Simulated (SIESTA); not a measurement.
**AgPd in SIESTA: the effect of basis**

AgPd, a slab with vacuum:

```
Ag Pd
1.0
     2.81408    0.00000    0.00000
    -1.40704    2.43707    0.00000
     0.00000    0.00000   26.69748
Ag Pd
3 3
Cartesian
  0.0000 0.0000 7.5000
  0.0000 0.0000 12.1790
  0.0000 0.0000 16.8580
  1.4070 0.8124 9.8395
  1.4070 0.8124 14.5185
  1.4070 0.8124 19.1975
```

Alike in all runs:

- Program: SIESTA 5.4.2
- Task: single point
- Functional: PBE
- Potentials or basis: PseudoDojo 0.4 standard (PBE files)
- Grid cutoff: 800 Ry
- Energy shift: 0.003 Ry
- k mesh: 8 × 8 × 1
- Occupations: fermi-dirac, width 0.05 eV
- Spin: no spin polarisation

| basis | largest force (eV/Å) |
| --- | --- |
| SZ | 0.59 |
| SZP | 0.06 |
| DZ | 0.17 |
| DZP | ? |
| TZP | 0.10 |
| TZDP | 0.10 |

**Question.** What does the run with basis DZP give?

**Answer.** Largest force 0.13 eV/Å.

Caveats: the basis has no polarisation orbitals (some runs).

Time and hardware: 6 timed runs behind this (PBE single point; inputs of 6 atoms) took 2.9 to 17 min of wall time each (median 6.5 min), on one thread of Arm Neoverse N1. Launch command of the longest: `siesta < AgPd.fdf > AgPd.out 2>&1`. The hosts were shared with other jobs.
